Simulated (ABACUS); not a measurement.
# CuO (Tenorite) (C2/c) in ABACUS: relaxation of cell and atoms with PBE

Aim: the relaxation of cell and atoms of CuO (Tenorite) with PBE.

Program: ABACUS 3.10.1. These are calculated values, not measurements. Logs are shortened: lines on timing, memory, paths and dates and some standing lists are left out, and cuts for length are marked.

## 1. Starting point

Symmetry: C2/c, No. 15, monoclinic system. Conventional cell: a = 4.684 Å, b = 3.423 Å, c = 5.129 Å, α = 90.00°, β = 99.54°, γ = 90.00°. Cu (site symmetry -1) has 4 O at 1.95 to 1.96 Å as nearest neighbours. O (site symmetry 2) has 4 Cu at 1.95 to 1.96 Å as nearest neighbours.

## 2. Relaxation of cell and atoms, PBE

Contents of INPUT:

```
INPUT_PARAMETERS
suffix              CuO
calculation         cell-relax
basis_type          pw
pseudo_dir          ./
symmetry            1
dft_functional      pbe
ecutwfc             92
pseudo_rcut         7
nspin               1
nbands              30
ks_solver           dav
smearing_method     fd
smearing_sigma      0.00367493
scf_thr             1e-08
scf_nmax            100
mixing_type         broyden
mixing_beta         0.7
cal_force           1
cal_stress          1
relax_nmax          60
force_thr_ev        0.01
relax_method        cg
out_stru            1
stress_thr          0.2
kpar                4
```

Contents of STRU:

```
ATOMIC_SPECIES
Cu 63.5460 Cu.upf
O 15.9990 O.upf

LATTICE_CONSTANT
5.4811209356

LATTICE_VECTORS
0.8073996500 -0.5900049196 0.0000000000
0.8073996500 0.5900049196 0.0000000000
-0.2930639652 0.0000000000 1.7438016863

ATOMIC_POSITIONS
Cartesian

Cu
0.0
2
0.2571678424 -0.2950024598 0.8719008431 1 1 1
0.4036998250 0.2950024598 0.0000000000 1 1 1

O
0.0
2
0.5876016761 0.0962888029 1.3078512647 1 1 1
0.7341336587 -0.0962888029 0.4359504216 1 1 1
```

Contents of KPT:

```
K_POINTS
0
Gamma
7 7 4 0 0 0
```

Potentials or basis: PseudoDojo NC SR 0.4.1 PBE standard, plane waves.

Launch:

```
$ OMP_NUM_THREADS=1 mpirun -np 4 abacus > log
```

running log:

```text
ABACUS v3.10.1

               Atomic-orbital Based Ab-initio Computation at UStc

 ------------------------------------------------------------------------------------

 READING GENERAL INFORMATION
                           global_out_dir = OUT.CuO/
                           global_in_card = INPUT
                               pseudo_dir = ./
                              orbital_dir =
                                    DSIZE = 4
                                    GSIZE = 1

 READING UNITCELL INFORMATION
                                    ntype = 2
                  lattice constant (Bohr) = 5.48112
              lattice constant (Angstrom) = 2.90048

 READING ATOM TYPE 1
                               atom label = Cu
                      L=0, number of zeta = 1
                      L=1, number of zeta = 1
                      L=2, number of zeta = 1
             number of atom for this type = 2

 READING ATOM TYPE 2
                               atom label = O
                      L=0, number of zeta = 1
                      L=1, number of zeta = 1
                      L=2, number of zeta = 1
             number of atom for this type = 2

                        TOTAL ATOM NUMBER = 4
CARTESIAN COORDINATES ( UNIT =       5.481120935600 Bohr ).
    atom                   x                   y                   z     mag                  vx                  vy                  vz
tauc_Cu1            1.0645674924        0.2950024598        0.8719008431  0.0000        0.0000000000        0.0000000000        0.0000000000
tauc_Cu2            0.4036998250        0.2950024598        0.0000000000  0.0000        0.0000000000        0.0000000000        0.0000000000
tauc_O1            0.5876016761        0.0962888029        1.3078512647  0.0000        0.0000000000        0.0000000000        0.0000000000
tauc_O2            0.7341336587       -0.0962888029        0.4359504216  0.0000        0.0000000000        0.0000000000        0.0000000000

                          Volume (Bohr^3) = 273.577
                             Volume (A^3) = 40.5399

 Lattice vectors: (Cartesian coordinate: in unit of a_0)
              +0.8074           -0.590005                  +0
              +0.8074           +0.590005                  +0
            -0.293064                  +0             +1.7438
 Reciprocal vectors: (Cartesian coordinate: in unit of 2 pi/a_0)
            +0.619272           -0.847451           +0.104075
            +0.619272           +0.847451           +0.104075
                   -0                  -0            +0.57346
 The esolver type has been set to : ksdft_pw

                PAO radial cut off (Bohr) = 7

 Read in pseudopotential file is Cu.upf
                     pseudopotential type = NC
          exchange-correlation functional = PBE
                 nonlocal core correction = 1
                        valence electrons = 19
                                     lmax = 2
                           number of zeta = 4
                     number of projectors = 6
                           L of projector = 0
                           L of projector = 0
                           L of projector = 1
                           L of projector = 1
                           L of projector = 2
                           L of projector = 2
                PAO radial cut off (Bohr) = 7

 Read in pseudopotential file is O.upf
                     pseudopotential type = NC
          exchange-correlation functional = PBE
                 nonlocal core correction = 1
                        valence electrons = 6
                                     lmax = 2
                           number of zeta = 2
                     number of projectors = 5
                           L of projector = 0
                           L of projector = 0
                           L of projector = 1
                           L of projector = 1
                           L of projector = 2
     initial pseudo atomic orbital number = 28

 SETUP THE ELECTRONS NUMBER
            electron number of element Cu = 19
      total electron number of element Cu = 38
             electron number of element O = 6
       total electron number of element O = 12
            AUTOSET number of electrons:  = 50
                           occupied bands = 25
                                   NBANDS = 30
                                   NLOCAL = 36

%%%%%%%%%%%%%%%%%%%%%%%%%%%%%%%%%%%%%%%%%%%%%%%%%%%%%%%%%%%%%%%%%%%%%%%%%%%%%%%%%%%%%%%%%%%%%%%%%%%%%%%%%%
 Warning: the number of valence electrons in pseudopotential > 11 for Cu: [Ar] 3d10 4s1
 Pseudopotentials with additional electrons can yield (more) accurate outcomes, but may be less efficient.
 If you're confident that your chosen pseudopotential is appropriate, you can safely ignore this warning.
%%%%%%%%%%%%%%%%%%%%%%%%%%%%%%%%%%%%%%%%%%%%%%%%%%%%%%%%%%%%%%%%%%%%%%%%%%%%%%%%%%%%%%%%%%%%%%%%%%%%%%%%%%

 SETUP THE PLANE WAVE BASIS
 energy cutoff for charge/potential (unit:Ry) = 368
            fft grid for charge/potential = [ 36, 36, 60 ]
                        fft grid division = [ 1, 1, 1 ]
        big fft grid for charge/potential = [ 36, 36, 60 ]
                                     nbxx = 77760
                                     nrxx = 77760

 SETUP PLANE WAVES FOR CHARGE/POTENTIAL
                    number of plane waves = 32655
                         number of sticks = 833

 PARALLEL PW FOR CHARGE/POTENTIAL
     PROC   COLUMNS(POT)             PW
        1            833          32655
 --------------- sum -------------------
        1            833          32655
                            number of |g| = 8479
                                  max |g| = 280.043
                                  min |g| = 0

----------- Double Check Mixing Parameters Begin ------------
mixing_type: broyden
mixing_beta: 0.7
mixing_gg0: 1
mixing_gg0_min: 0.1
mixing_ndim: 8
----------- Double Check Mixing Parameters End ------------

 LATTICE VECTORS: (CARTESIAN COORDINATE: IN UNIT OF A0)
              +0.8074           -0.590005                  +0
              +0.8074           +0.590005                  +0
            -0.293064                  +0             +1.7438
                       right hand lattice = 1
                                   NORM_A = 1
                                   NORM_B = 1
                                   NORM_C = 1.76826
                           ALPHA (DEGREE) = 97.6901
                           BETA  (DEGREE) = 97.6901
                           GAMMA (DEGREE) = 72.3147

 The lattice vectors have been changed (STRU_SIMPLE.cif)

(for optimal symmetric configuration:)
                             BRAVAIS TYPE = 13
                     BRAVAIS LATTICE NAME = 13. Monoclinic A (base-center)
                                    ibrav = 13
                                    IBRAV = 13
                                  BRAVAIS = BASE CENTERED MONOLINIC CELL
                       LATTICE CONSTANT A = 1.6148
                                B/A RATIO = 0.730747
                                C/A RATIO = 2.11498
                                COS(BETA) = -0.859825
Original cell was already a primitive cell.
                        ROTATION MATRICES = 4
              PURE POINT GROUP OPERATIONS = 2
                   SPACE GROUP OPERATIONS = 4
                                       C2 = 0
                                       C3 = 0
                                       C4 = 0
                                       C6 = 0
                                       S1 = 0
                                       S3 = 0
                                       S4 = 0
                                       S6 = 0
                              POINT GROUP = S_2
                                       C2 = 1
                                       C3 = 0
                                       C4 = 0
                                       C6 = 0
                                       S1 = 1
                                       S3 = 0
                                       S4 = 0
                                       S6 = 0
               POINT GROUP IN SPACE GROUP = C_2h

 SETUP K-POINTS
                                    nspin = 1
                   Input type of k points = Monkhorst-Pack(Gamma)
                                   nkstot = 196
                       right hand lattice = 1
(for reciprocal lattice: )
                             BRAVAIS TYPE = 13
                     BRAVAIS LATTICE NAME = 13. Monoclinic A (base-center)
                                    ibrav = 13
                       right hand lattice = 1
(for k-lattice: )
                             BRAVAIS TYPE = 13
                     BRAVAIS LATTICE NAME = 13. Monoclinic A (base-center)
                                    ibrav = 13
                       right hand lattice = 1
                        ROTATION MATRICES = 4
                               nkstot_ibz = 60
K-POINTS REDUCTION ACCORDING TO SYMMETRY
     IBZ    DIRECT_X    DIRECT_Y    DIRECT_Z  WEIGHT  ibz2bz
       1  0.00000000  0.00000000  0.00000000  0.0051       0
       2  0.14285714  0.00000000  0.00000000  0.0204       1
       3  0.28571429  0.00000000  0.00000000  0.0204       2
       4  0.42857143  0.00000000  0.00000000  0.0204       3
       5  0.14285714  0.14285714  0.00000000  0.0102       8
       6  0.28571429  0.14285714  0.00000000  0.0204       9
[... 22 lines left out ...]
      29 -0.14285714  0.14285714  0.25000000  0.0204      62
      30  0.28571429  0.28571429  0.25000000  0.0102      65
[... 30 further k points ...]

                               nkstot now = 60
[... K-POINTS DIRECT COORDINATES: 60 rows ...]

           k-point number in this process = 15
       minimum distributed K point number = 15
[... stars of the k points ...]

[... K-POINTS CARTESIAN COORDINATES: 15 rows ...]

[... K-POINTS DIRECT COORDINATES: 15 rows ...]

 SETUP PLANE WAVES FOR WAVE FUNCTIONS
     energy cutoff for wavefunc (unit:Ry) = 92
              fft grid for wave functions = [ 36, 36, 60 ]
                    number of plane waves = 5049
                         number of sticks = 237

 PARALLEL PW FOR WAVE FUNCTIONS
     PROC   COLUMNS(POT)             PW
        1            237           5049
 --------------- sum -------------------
        1            237           5049

 SETUP NONLOCAL PSEUDOPOTENTIALS IN PLANE WAVE BASIS
 Cu non-local projectors:
 projector 1 L=0
 projector 2 L=0
 projector 3 L=1
 projector 4 L=1
 projector 5 L=2
 projector 6 L=2
 O non-local projectors:
 projector 1 L=0
 projector 2 L=0
 projector 3 L=1
 projector 4 L=1
 projector 5 L=2
      TOTAL NUMBER OF NONLOCAL PROJECTORS = 62

 Init Non-Local PseudoPotential table :
 Init Non-Local-Pseudopotential done.

                                     npwx = 4096

 Make real space PAO into reciprocal space.
       max mesh points in Pseudopotential = 701
     dq(describe PAO in reciprocal space) = 0.01
                                    max q = 1926

 number of pseudo atomic orbitals for Cu is 4
WARNING: norm of atomic wavefunction # 3 of atomic type Cu is 0.99994, renormalized
WARNING: norm of atomic wavefunction # 4 of atomic type Cu is 0.995767, renormalized

 number of pseudo atomic orbitals for O is 2
WARNING: norm of atomic wavefunction # 2 of atomic type O is 0.999977, renormalized

 -------------------------------------------
 STEP OF RELAXATION : 1
 -------------------------------------------
                                 init_chg = atomic

 PW ALGORITHM --------------- ION=   1  ELEC=   1--------------------------------

 Density error is 2.06600107628
                          Error Threshold = 0.01
----------------------------------------------------------
     Energy           Rydberg                 eV
----------------------------------------------------------
 E_KohnSham     -823.2776852571      -11201.2675557470
 E_Harris       -849.1171031189      -11552.8308716709
 E_Fermi        1.0521860322         14.3157253939
----------------------------------------------------------
[... 2603 lines left out ...]
 Largest gradient in force is 0.001943 eV/A.
 Threshold is 0.010000 eV/A.

 Largest gradient in stress is 0.199906 kbar.
 Threshold is 0.200000 kbar.

 Relaxation is converged!

 --------------------------------------------
 !FINAL_ETOT_IS -11217.0617751485497138 eV
 --------------------------------------------
```

It took 9.1 min on 4 MPI ranks of Intel Xeon Platinum 8488C (Sapphire Rapids), shared host; peak memory 0.56 GiB.

What came out:

```yaml
Free_energy: -11217.0618 eV
Relaxed_volume: 10.89 Å³/atom
Relaxed_cell: a = 2.926 Å, b = 2.926 Å, c = 5.173 Å, α = 92.02°, β = 92.02°, γ = 79.83°
Space_group_after_relaxing_to_0.05_Å: C2/c (No. 15)
Energy_gained_by_relaxing: 39.3 meV/atom
Ionic_steps: 25
Pressure_after_relaxing: 0.0 GPa
Band_gap_on_the_k_mesh: none (metal or under the smearing width)
```

The path:
```csv
step,energy change (eV),largest force (eV/Å),pressure (GPa),volume (Å³)
1,0.0000,0.2927,5.52,40.54
2,-0.0290,0.3596,-2.84,42.70
3,-0.0320,0.3426,-1.05,42.18
4,-0.0537,0.2688,-0.73,42.37
5,-0.0881,0.0031,0.16,42.94
6,-0.1031,0.0296,-0.02,43.09
7,-0.1310,0.1012,-0.68,43.51
8,-0.1334,0.1294,-1.21,43.67
9,-0.1425,0.0946,1.23,43.09
10,-0.1426,0.0898,1.58,43.01
11,-0.1477,0.0786,-0.74,43.51
12,-0.1481,0.0811,-0.23,43.41
13,-0.1517,0.0519,-0.05,43.43
14,-0.1560,0.0297,0.26,43.47
15,-0.1566,0.0191,-0.68,43.73
16,-0.1568,0.0030,-0.40,43.64
17,-0.1565,0.0233,0.77,43.39
18,-0.1571,0.0102,0.08,43.54
19,-0.1572,0.0106,-0.03,43.56
20,-0.1573,0.0122,-0.07,43.58
21,-0.1573,0.0004,0.21,43.51
22,-0.1573,0.0051,0.07,43.54
23,-0.1573,0.0030,-0.07,43.57
24,-0.1573,0.0017,0.00,43.55
25,-0.1574,0.0019,0.00,43.55
```

Final structure:
```
Cu O
1.0
     2.24072   -1.87771    0.12780
     2.24072    1.87771    0.12780
    -0.53157    0.00000    5.14547
Cu O
2 2
Direct
  0.50000 0.00000 0.50000
  0.00000 0.50000 0.00000
  0.48611 0.51389 0.75000
  0.51389 0.48611 0.25000
```

Caveat: the run has no spin polarisation; semilocal functionals often make such compounds metallic where correlation or magnetic order opens a gap, which also shifts bond lengths.

## 3. For comparison

An earlier run on the cell as given: functional PBEsol; potentials or basis PseudoDojo NC SR 0.4.1 PBEsol standard; cutoff 1252 eV; density cutoff 5007 eV; basis plane waves; k mesh 10 × 10 × 5; occupations fermi-dirac, width 0.05 eV; no spin polarisation.

- Pressure: -3.0 GPa
- Largest force: 0.374 eV/Å
- Band gap on the k mesh: none (metal or under the smearing width)
